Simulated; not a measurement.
LaTl3:

```
Tl La
1.0
     4.79900    0.00000    0.00000
     0.00000    4.79900    0.00000
     0.00000    0.00000    4.79900
Tl La
3 1
Direct
  0.50575 0.49416 0.00072
  0.49225 0.00485 0.50191
  0.00575 0.49584 0.48843
  0.99923 0.00753 0.00862
```

The cell isn't the ideal one: atoms moved at random, drawn with an rms of 0.05 Å.

Below is the output of the program for this cell. Logs are shortened: lines on timing, memory, paths and dates and some standing lists are left out, and cuts for length are marked.

```text
Warning: RAYON_NUM_THREADS=2 ignored (pool sized by the plan → 2); use --threads N
Engine: dft, aarch64-unknown-linux-gnu
Pseudopotentials: kind: paw
Pseudopotential: Tl, paw, valence charge 13, recommended cutoff 420 eV (normal), Tl.paw
Pseudopotential: La, paw, valence charge 11, recommended cutoff 420 eV (normal), La.paw
Functional definition: PBE
  parameter kappa = 0.804
  parameter beta = 0.06672455060314922
  exchange = pbe_x(kappa = kappa, mu = beta*pi^2/3)
  correlation = pbe_c(beta = beta)
Crystal: 4 atoms, lattice volume = 110.523 Å³
Basis set: ecut = 420 eV, 2109 PW (Γ), exchange–correlation on 72×72×72 points (8 copies of the dense FFT grid, shifted against one another)
Bands: 30, of which v1, the nominal top of the filled ones, is band 25 counted from 1 (24 counted from 0)
Symmetry: 1 space group operations
Space group: P1 (ITA 1), of the structure as read, at distance tolerance 4.8e-5 Å
k-points: 112 of 216 (time reversal used)
Non-local potential: Tl, projectors of the file, l = 0: 2, l = 1: 2, l = 2: 2, l = 3: 1
Non-local potential: La, projectors of the file, l = 0: 3, l = 1: 2, l = 2: 2, l = 3: 3
PAW form: soft (Blöchl's): semilocal exchange-correlation on the pseudo side does not see the compensation charge
PAW one-centre angular grid: Tl, 590 points (default); XC on 64 Gauss nodes
PAW one-centre angular grid: La, 590 points (default); XC on 64 Gauss nodes
Initial density: superposition of atomic densities (neutral atoms: chi_scale 0, normalization atom), corrected by the library's trained network
Initial wavefunctions: pseudopotential atomic-orbital guess
Functional: x = pbe(κ = 0.804, μ = 0.2195149727645171), c = pbe(β = 0.06672455060314922)
SCF iter   1: F=—  HF=-40583.893544 eV  |F-HF|=—  |Δ(HF+E_count)|=         —  Δρ=1.59e-3  dr2=7.91e-3  ethr=1.77e-3  ⟨swp⟩=4.9  Hψ=13903  notcnv=0
preconditioner: auto → Kerker (q_TF=auto, 2.390 Å⁻¹)  [metal: Δε(μ)=0.022 eV  Ē_g=11.453 eV  σ=0.050 eV  W_gap=0.11  n_scr=26 (ndim 8)  ℏωp=24.5 eV  f_vac=0.000  D(μ)=1.51/eV (n_scr^D=6)]
SCF iter   2: F=—  HF=-40583.891790 eV  |F-HF|=—  |Δ(HF+E_count)|=   1.75e-3  Δρ=1.02e-3  dr2=3.43e-3  ethr=1.58e-5  ⟨swp⟩=2.1  Hψ=6818  notcnv=0
SCF iter   3: F=—  HF=-40583.891048 eV  |F-HF|=—  |Δ(HF+E_count)|=   7.42e-4  Δρ=2.44e-4  dr2=1.89e-4  ethr=6.86e-6  ⟨swp⟩=2.0  Hψ=4314  notcnv=0
SCF iter   4: F=—  HF=-40583.891003 eV  |F-HF|=—  |Δ(HF+E_count)|=   4.46e-5  Δρ=6.95e-5  dr2=6.12e-6  ethr=3.78e-7  ⟨swp⟩=2.0  Hψ=4856  notcnv=0
SCF iter   5: F=—  HF=-40583.891000 eV  |F-HF|=—  |Δ(HF+E_count)|=   3.42e-6  Δρ=2.09e-5  dr2=6.69e-7  ethr=1.22e-8  ⟨swp⟩=2.3  Hψ=6060  notcnv=0
SCF iter   6: F=-40583.891000 eV  HF=-40583.891000 eV  |F-HF|=3.75e-8  |Δ(HF+E_count)|=   3.02e-7  Δρ=6.71e-6  dr2=7.62e-8  ethr=2.00e-10  ⟨swp⟩=6.4  Hψ=14704  notcnv=0
SCF 1 converged in 6 iterations: F = -40583.891000 eV  dr2 = 7.62e-8
  greatest PAW one-centre occupation: 0.971 electrons in one spin orbital (limit 2), on the La atom at site 3 (counted from 0), in its partial waves of l = 0
SCF converged after 6 iterations
Free energy (F): -40583.891000 eV
Harris-Foulkes:  -40583.891000 eV  (|F-HF|=3.75e-8)
Internal energy: -40583.878469 eV  (E = F + TS)
E sigma→0 (E₀):  -40583.884735 eV
Entropy (-TS):   -0.012531 eV (-3.133 meV/atom)
Fermi energy:    11.979628 eV
--- Per-component energies (eV) ---
  E_band       = 49.972675
  E_kinetic    = 1199.020935
  E_local      = -2821.771251  (includes V_loc(G=0)·N_el)
  E_nonlocal   = 1045.357744
  E_hartree    = 1045.282633
  E_xc         = -832.509943
  E_vxc        = -576.053595  (∫ρ·V_xc dr)
  E_paw        = -35912.205679  (= ΣΔE_a)
  E_vpaw       = -887.142324  (= ΣTr[D̂ρ^β])
  E_aug_tail   = 0.000102  (compensation charges beyond the density's cutoff)
  E_ewald      = -4307.053011
  E_smearing   = -0.012531  (= −TS)
  E_closure    = 0.000000  (closes the sum)
  Σ components = -40583.891000   (vs F -40583.891000, Δ=0.00e0)
--- Forces (eV/Å), atoms counted from 1 ---
  atom   1  Tl    -0.04671044     0.24034227    -0.08929144
  atom   2  Tl     0.14447000    -0.13973929     0.11639859
  atom   3  Tl    -0.08088738     0.22194332     0.30890570
  atom   4  La    -0.01687217    -0.32255314    -0.33601929
  max |Σ_I F_I| component: 6.85e-6 eV/Å
--- Stress (GPa, compression-positive) ---
        3.518833      -0.076309       0.046633
       -0.076309       3.588963       0.099145
        0.046633       0.099145       3.528102
  P = ⅓ Tr σ = 3.5453 GPa (35.453 kbar)
--- Band table (eV; the first three rows and the last of 112) ---
  k-point 0: bands = ["-20.7804", "-4.5289", "-4.5241", "-4.5210", "0.1628", "0.1646", "0.1674", "0.1693", "0.3619", "0.3664", "0.6235", "0.6266", "0.6297", "0.8232", "0.8258", "1.0115", "1.0829", "1.0846", "1.0865", "2.5847", "7.9368", "7.9417", "11.0691", "11.0727", "11.0790", "13.4058", "13.4096", "13.4142", "13.8538", "14.1058"]
  k-point 1: bands = ["-20.7793", "-4.5706", "-4.5327", "-4.5292", "0.1774", "0.2131", "0.2193", "0.2247", "0.3883", "0.4087", "0.6120", "0.6436", "0.6488", "0.7940", "0.8259", "0.9804", "1.0167", "1.0190", "1.0851", "2.8207", "7.2197", "8.0401", "11.0454", "11.0480", "11.6058", "12.8374", "13.2630", "13.2685", "13.8556", "14.0086"]
  k-point 2: bands = ["-20.7771", "-4.6588", "-4.5454", "-4.5419", "0.2093", "0.3274", "0.3701", "0.3747", "0.4419", "0.5165", "0.5793", "0.6789", "0.6837", "0.7073", "0.8219", "0.8474", "0.8490", "0.9040", "1.0852", "3.4855", "5.9007", "8.2835", "10.9111", "10.9154", "11.7324", "12.6401", "13.2027", "13.2167", "13.8595", "13.9533"]
  k-point 111: bands = ["-20.7705", "-4.6068", "-4.6023", "-4.5990", "0.2975", "0.3002", "0.3026", "0.3192", "0.4456", "0.4500", "0.4526", "0.6880", "0.6908", "0.6932", "0.7054", "0.7092", "1.0192", "1.0214", "1.0225", "6.1527", "6.1615", "6.1674", "8.9251", "10.7501", "10.7537", "10.7614", "13.7988", "13.8007", "13.8015", "13.8606"]
```

**Question.** Write the input and the command behind it.

**Answer.** Single point with PBE, no spin polarisation. The files as run (others can give the same):

input.yaml
```yaml
crystal:
  lattice:
    - [4.799, 0.0, 0.0]
    - [0.0, 4.799, 0.0]
    - [0.0, 0.0, 4.799]
  atoms:
    - { symbol: Tl, position: [0.505755, 0.494157, 0.000722] }
    - { symbol: Tl, position: [0.49225, 0.00485, 0.501913] }
    - { symbol: Tl, position: [0.005749, 0.495842, 0.488429] }
    - { symbol: La, position: [-0.000774, 0.007531, 0.00862] }
hamiltonian:
  xc: pbe
  pseudopotentials: { kind: paw }
kpoints:
  mp_grid: { grid: [6, 6, 6] }
scf:
  occupations: { method: fermi_dirac, width: 0.05 }
output:
  forces: true
  stress: true
  eigenvalues: true
```

Potentials or basis: built-in PAW.
Launch:
```sh
$ dft run input.yaml --threads 2 --pin off --max-ram 5120MiB --backend cpu --events-out ev --progress --plain --runs-dir out
```

Timing: the PBE single point behind this (4 atoms in its input) needed 16 s on 2 threads of Arm Neoverse V1, with a peak memory of 0.54 GiB. The host was shared with other jobs. The program was a development build.
